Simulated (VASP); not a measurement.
# SnS (Fm-3m) in VASP: notebook

The runs below take SnS through single point, with PBE.

Program: VASP 6.6.1. These are calculated values, not measurements. Logs are shortened: lines on timing, memory, paths and dates and some standing lists are left out, and cuts for length are marked.

## (1) The crystal as given

The structure is cubic, space group Fm-3m (No. 225). Conventional cell: a = 5.800 Å, b = 5.800 Å, c = 5.800 Å, α = 90.00°, β = 90.00°, γ = 90.00°. Around Sn (site symmetry m-3m) lie 6 S at 2.90 Å. Around S (site symmetry m-3m) lie 6 Sn at 2.90 Å.

Measurements of this composition are mostly on another form, of space group No. 62.

## (2) Single point, PBE, spin-orbit coupling, no magnetisation

File INCAR:

```
SYSTEM = SnS
PREC = Accurate
ENCUT = 520
EDIFF = 1E-7
ISMEAR = 0
SIGMA = 0.02
LREAL = .False.
LASPH = .True.
NELM = 100
ALGO = Normal
ISIF = 2
LWAVE = .False.
LCHARG = .False.
MAGMOM = 0 0 0 0 0 0
LORBIT = 11
LSORBIT = .True.
GGA_COMPAT = .False.
GGA = PE
NBANDS = 36
```

File KPOINTS:

```
regular mesh
0
Gamma
  5 5 5
  0 0 0
```

File POSCAR:

```
SnS
1.0
    0.0000000000      2.9000000000      2.9000000000
    2.9000000000      0.0000000000      2.9000000000
    2.9000000000      2.9000000000      0.0000000000
Sn S
1 1
Direct
    0.5000000000      0.5000000000      0.5000000000
    0.0000000000      0.0000000000      0.0000000000
```

Potentials or basis: VASP PAW PBE potentials, release 64 (Sn_d, S).

Command:

```bash
$ cat potpaw_PBE.64/Sn_d/POTCAR potpaw_PBE.64/S/POTCAR > POTCAR
$ mpirun -np 1 vasp_ncl > vasp.out
```

OUTCAR:

```text
SYSTEM = SnS
   PREC = Accurate
   ENCUT = 520
   EDIFF = 1E-7
   ISMEAR = 0
   LREAL = .False.
   LASPH = .True.
   NELM = 100
   ISIF = 2
   LORBIT = 11
   LSORBIT = .True.
   GGA = PE

 Found     10 irreducible k-points:

 Following reciprocal coordinates:
            Coordinates               Weight
  0.000000  0.000000  0.000000      1.000000
  0.200000  0.000000  0.000000      8.000000
  0.400000  0.000000  0.000000      8.000000
  0.200000  0.200000  0.000000      6.000000
  0.400000  0.200000  0.000000     24.000000
 -0.400000  0.200000  0.000000     24.000000
   k-points           NKPTS =     10   k-points in BZ     NKDIM =     10   number of bands    NBANDS=     36
   number of dos      NEDOS =    301   number of ions     NIONS =      2
   total plane-waves  NPLWV =  32768
   dimension x,y,z NGX =    32 NGY =   32 NGZ =   32
   dimension x,y,z NGXF=    64 NGYF=   64 NGZF=   64
   ions per type =               1   1
   NGX,Y,Z   is equivalent  to a cutoff of  12.97, 12.97, 12.97 a.u.
   NGXF,Y,Z  is equivalent  to a cutoff of  25.94, 25.94, 25.94 a.u.
 SYSTEM =  SnS
   PREC   = accura    normal or accurate (medium, high low for compatibility)
   ISTART =      0    job   : 0-new  1-cont  2-samecut
   ICHARG =      2    charge: 1-file 2-atom 10-const
   ISPIN  =      1    spin polarized calculation?
   LNONCOLLINEAR =      T non collinear calculations
   LSORBIT =      T    spin-orbit coupling
   LASPH  =      T    aspherical Exc in radial PAW
   ENCUT  =  520.0 eV  38.22 Ry    6.18 a.u.   7.63  7.63  7.63*2*pi/ulx,y,z
   NELM   =    100;   NELMIN=  2; NELMDL= -5     # of ELM steps
   EDIFF  = 0.1E-06   stopping-criterion for ELM
   LREAL  =      F    real-space projection
   EDIFFG = 0.1E-05   stopping-criterion for IOM
   NSW    =      0    number of steps for IOM
   IBRION =     -1    ionic relax: 0-MD 1-quasi-New 2-CG
   NFREE  =      0    steps in history (QN), initial steepest desc. (CG)
   ISIF   =      2    stress and relaxation
   ISYM   =      2    0-nonsym 1-usesym 2-fastsym
   POTIM  = 0.5000    time-step for ionic-motion
   TEBEG  =    0.0;   TEEND  =   0.0 temperature during run
   PSTRESS=    0.0 pullay stress
   NELECT =      20.0000    total number of electrons
   NUPDOWN=      -1.0000    fix difference up-down
   EMIN   =  10.00;   EMAX   =-10.00  energy-range for DOS
   EFERMI =   0.00;   METHOD = LEGACY
   ISMEAR =     0;   SIGMA  =   0.02  broadening in eV -4-tet -1-fermi 0-gaus
   EFERMI_NEDOS =   21; number of points for ismear=-14 and -15
   IALGO  =     38    algorithm
   IMIX   =      4    mixing-type and parameters
     AMIX     =   0.40;   BMIX     =  1.00
     AMIX_MAG =   1.60;   BMIX_MAG =  1.00
  volume/ion in A,a.u.               =      24.39       164.59
  Fermi-wavevector in a.u.,A,eV,Ry     =   1.216214  2.298312 20.125434  1.479178
  Thomas-Fermi vector in A             =   2.351576
   LORBIT       =     11    0 simple, 1 ext, 2 COOP (PROOUT), +10 PAW based schemes
   GGA     = PE    functional components
   LHFCALC =     F    Hartree Fock is set to
   AEXX    =    0.0000 exact exchange contribution
   IVDW    =     0    specifies the selected vdW correction
   LEPSILON=     F    determine dielectric tensor
   LRPA    =     F    only Hartree local field effects (RPA)
 Gauss-broadening in eV      SIGMA  =   0.02
  energy-cutoff  :      520.00
  volume of cell :       48.78
 maximum number of plane-waves:      2726
   NGX = 15   NGY = 15   NGZ = 15

 number of electron      19.9999995 magnetization       0.0000000      0.0000000      0.0000000

 number of electron      19.9999995 magnetization       0.0000000      0.0000000     -0.0000000

 number of electron      19.9999995 magnetization      -0.0000000     -0.0000000      0.0000000

 Free energy of the ion-electron system (eV)
  ---------------------------------------------------
  ext. energy  EPLUGINS =         0.00000000
  ---------------------------------------------------
  free energy    TOTEN  =        -8.84935844 eV

  energy without entropy =       -8.84935844  energy(sigma->0) =       -8.84935844

 E-fermi :   6.4508     XC(G=0):  -9.8290

 val. band max:        6.3613156500   @ k =  -0.2000   0.2000   0.0000
 cond. band min:       7.5359222864   @ k =  -0.2000   0.2000   0.0000
 fundamental gap:      1.1746066363
 Fermi energy:         6.4508187073

 k-point     1 :       0.0000    0.0000    0.0000
  band No.  band energies     occupation
      1     -15.6648      1.00000
      2     -15.6648      1.00000
      3     -15.6648      1.00000
      4     -15.6648      1.00000
      5     -14.6324      1.00000
      6     -14.6324      1.00000
[... 24 lines left out ...]
     31      12.5904      0.00000
     32      12.5904      0.00000

 k-point     2 :       0.2000    0.0000    0.0000
  band No.  band energies     occupation
      1     -15.6649      1.00000
      2     -15.6649      1.00000
      3     -15.6619      1.00000
      4     -15.6619      1.00000
      5     -14.6314      1.00000
      6     -14.6314      1.00000
[... 24 lines left out ...]
     31      13.5008      0.00000
     32      13.5008      0.00000

 k-point     3 :       0.4000    0.0000    0.0000
  band No.  band energies     occupation
      1     -15.6653      1.00000
      2     -15.6653      1.00000
      3     -15.6573      1.00000
      4     -15.6573      1.00000
      5     -14.6362      1.00000
      6     -14.6362      1.00000
[... 24 lines left out ...]
     31      15.7361      0.00000
     32      15.7361      0.00000

 k-point     4 :       0.2000    0.2000    0.0000
  band No.  band energies     occupation
      1     -15.6635      1.00000
      2     -15.6635      1.00000
      3     -15.6630      1.00000
      4     -15.6630      1.00000
      5     -14.6306      1.00000
      6     -14.6306      1.00000
[... 24 lines left out ...]
     31      15.2072      0.00000
     32      15.2072      0.00000

 k-point     5 :       0.4000    0.2000    0.0000
  band No.  band energies     occupation
      1     -15.6641      1.00000
      2     -15.6641      1.00000
      3     -15.6595      1.00000
      4     -15.6595      1.00000
      5     -14.6350      1.00000
      6     -14.6350      1.00000
[... 24 lines left out ...]
     31      16.6689      0.00000
     32      16.6689      0.00000

 k-point     6 :      -0.4000    0.2000    0.0000
  band No.  band energies     occupation
      1     -15.6642      1.00000
      2     -15.6642      1.00000
      3     -15.6579      1.00000
      4     -15.6579      1.00000
      5     -14.6356      1.00000
      6     -14.6356      1.00000
[... 24 lines left out ...]
     31      15.7622      0.00000
     32      15.7622      0.00000

 [... further k-points ...]

 [bands above 32 left out]

------------------------ aborting loop because EDIFF is reached ----------------------------------------

  FORCE on cell =-STRESS in cart. coord.  units (eV):
  Direction    XX          YY          ZZ          XY          YZ          ZX
  --------------------------------------------------------------------------------------
  -------------------------------------------------------------------------------------
  Total        0.2861037      0.2861037      0.2861037     -0.0000000      0.0000000      0.0000000
  in kB        9.3974508      9.3974508      9.3974508     -0.0000000      0.0000000      0.0000000
  external PRESSURE =       9.3974508 kB  Pullay stress =       0.0000000 kB

 VOLUME and BASIS-vectors are now :
 -----------------------------------------------------------------------------
  energy-cutoff  :      520.00
  volume of cell :       48.78
      direct lattice vectors                 reciprocal lattice vectors
     0.000000000  2.900000000  2.900000000    -0.172413793  0.172413793  0.172413793
     2.900000000  0.000000000  2.900000000     0.172413793 -0.172413793  0.172413793
     2.900000000  2.900000000  0.000000000     0.172413793  0.172413793 -0.172413793

 POSITION                                       TOTAL-FORCE (eV/Angst)
 -----------------------------------------------------------------------------------
      2.90000      2.90000      2.90000        -0.000000      0.000000      0.000000
      0.00000      0.00000      0.00000         0.000000     -0.000000     -0.000000
 -----------------------------------------------------------------------------------
    total drift:                               -0.000000     -0.000000     -0.000000

  FREE ENERGIE OF THE ION-ELECTRON SYSTEM (eV)
  ---------------------------------------------------
  free  energy   TOTEN  =        -8.8493584377 eV

  energy  without entropy=       -8.8493584377  energy(sigma->0) =       -8.84935844

 Spin-Orbit-Coupling matrix elements

 Ion:    1  E_soc:     -0.0811063
 l=   1
     0.0000000    -0.0074336    -0.0074336
    -0.0074336     0.0000000    -0.0074336
    -0.0074336    -0.0074336     0.0000000
 l=   2
     0.0000000    -0.0012243     0.0000000    -0.0012243    -0.0048598
    -0.0012243     0.0000000    -0.0036448    -0.0012243    -0.0012149
     0.0000000    -0.0036448     0.0000000    -0.0036448     0.0000000
    -0.0012243    -0.0012243    -0.0036448     0.0000000    -0.0012149
    -0.0048598    -0.0012149     0.0000000    -0.0012149     0.0000000
 l=   3
     0.0000000     0.0000000     0.0000000     0.0000000     0.0000000     0.0000000     0.0000000
     0.0000000     0.0000000     0.0000000     0.0000000     0.0000000     0.0000000     0.0000000
     0.0000000     0.0000000     0.0000000     0.0000000     0.0000000     0.0000000     0.0000000
     0.0000000     0.0000000     0.0000000     0.0000000     0.0000000     0.0000000     0.0000000
     0.0000000     0.0000000     0.0000000     0.0000000     0.0000000     0.0000000     0.0000000
     0.0000000     0.0000000     0.0000000     0.0000000     0.0000000     0.0000000     0.0000000
     0.0000000     0.0000000     0.0000000     0.0000000     0.0000000     0.0000000     0.0000000

 Ion:    2  E_soc:     -0.0023055
 l=   1
     0.0000000    -0.0003842    -0.0003842
    -0.0003842     0.0000000    -0.0003842
    -0.0003842    -0.0003842     0.0000000
 l=   2
     0.0000000     0.0000000     0.0000000     0.0000000     0.0000000
     0.0000000     0.0000000     0.0000000     0.0000000     0.0000000
     0.0000000     0.0000000     0.0000000     0.0000000     0.0000000
     0.0000000     0.0000000     0.0000000     0.0000000     0.0000000
     0.0000000     0.0000000     0.0000000     0.0000000     0.0000000
 l=   3
     0.0000000     0.0000000     0.0000000     0.0000000     0.0000000     0.0000000     0.0000000
     0.0000000     0.0000000     0.0000000     0.0000000     0.0000000     0.0000000     0.0000000
     0.0000000     0.0000000     0.0000000     0.0000000     0.0000000     0.0000000     0.0000000
     0.0000000     0.0000000     0.0000000     0.0000000     0.0000000     0.0000000     0.0000000
     0.0000000     0.0000000     0.0000000     0.0000000     0.0000000     0.0000000     0.0000000
     0.0000000     0.0000000     0.0000000     0.0000000     0.0000000     0.0000000     0.0000000
     0.0000000     0.0000000     0.0000000     0.0000000     0.0000000     0.0000000     0.0000000

 total charge

# of ion       s       p       d       tot
------------------------------------------
    1        1.397   0.643   9.998  12.037
    2        1.368   2.300   0.000   3.667
--------------------------------------------------
tot          2.764   2.943   9.998  15.704

 magnetization (x)

# of ion       s       p       d       tot
------------------------------------------
    1        0.000   0.000  -0.000  -0.000
    2        0.000   0.000   0.000   0.000
--------------------------------------------------
tot          0.000   0.000  -0.000   0.000

 magnetization (y)

# of ion       s       p       d       tot
------------------------------------------
    1        0.000   0.000   0.000   0.000
    2       -0.000   0.000   0.000  -0.000
--------------------------------------------------
tot          0.000   0.000   0.000   0.000

 magnetization (z)

# of ion       s       p       d       tot
------------------------------------------
    1        0.000   0.000   0.000   0.000
    2        0.000   0.000   0.000   0.000
--------------------------------------------------
tot          0.000   0.000   0.000   0.000
```

Run time: 27 s. Hardware: 1 thread of AMD EPYC 9R45 (Zen 5), shared host; peak memory 0.27 GiB.

These settings aren't checked as converged: the numbers below hold their error.

Results:

```yaml
Free_energy: -8.8494 eV
Pressure: 0.9 GPa
Valence_electrons_inside_the_program's_atomic_spheres: Sn 12.04; S 3.67
```

Caveat: the k mesh is coarse (spacing up to 0.38 Å⁻¹), so the values aren't converged; this odd mesh misses L, where the gap lies, so gap, dielectric constants and Born charges aren't listed.

## (3) Single point, PBE, spin-orbit coupling, no magnetisation

INCAR: that of step 2 with these lines changed.

```diff
@@ -2,3 +2,3 @@
 PREC = Accurate
-ENCUT = 520
+ENCUT = 400
 EDIFF = 1E-7
```

File KPOINTS:

```
regular mesh
0
Gamma
  6 6 6
  0 0 0
```

POSCAR is that of step 2.

Potentials or basis: VASP PAW PBE potentials, release 64 (Sn_d, S).

Command:

```bash
$ cat potpaw_PBE.64/Sn_d/POTCAR potpaw_PBE.64/S/POTCAR > POTCAR
$ mpirun -np 1 vasp_ncl > vasp.out
```

It took 29 s on 1 thread of AMD EPYC 9R45 (Zen 5), shared host; peak memory 0.22 GiB.

These settings aren't checked as converged: the numbers below hold their error.

Results:

```
Free energy                                           : -8.8342 eV
Pressure                                              : 0.8 GPa
Valence electrons inside the program's atomic spheres : Sn 12.04; S 3.66
```

## (4) Single point, PBE, spin-orbit coupling, no magnetisation

INCAR: that of step 3 with these lines changed.

```diff
@@ -2,3 +2,3 @@
 PREC = Accurate
-ENCUT = 400
+ENCUT = 460
 EDIFF = 1E-7
```

KPOINTS is that of step 3.

POSCAR is that of step 3.

Command:

```bash
$ cat potpaw_PBE.64/Sn_d/POTCAR potpaw_PBE.64/S/POTCAR > POTCAR
$ mpirun -np 1 vasp_ncl > vasp.out
```

Run time: 38 s. Hardware: 1 thread of AMD EPYC 9R45 (Zen 5), shared host; peak memory 0.25 GiB.

These settings aren't checked as converged: the numbers below hold their error.

What came out:

| Property | Result |
| --- | --- |
| Free energy | -8.8344 eV |
| Pressure | 0.9 GPa |
| Valence electrons inside the program's atomic spheres | Sn 12.04; S 3.67 |

## (5) For comparison

An earlier run on the cell as given: functional PBEsol; potentials or basis VASP PAW PBE potentials, release 64 (Sn_d, S); cutoff 520 eV; k mesh 8 × 8 × 8; occupations fermi-dirac, width 0.05 eV; no spin polarisation.

- Pressure: -1.8 GPa
- Band gap on the k mesh: 0.67 eV, indirect (least direct gap 0.72 eV)
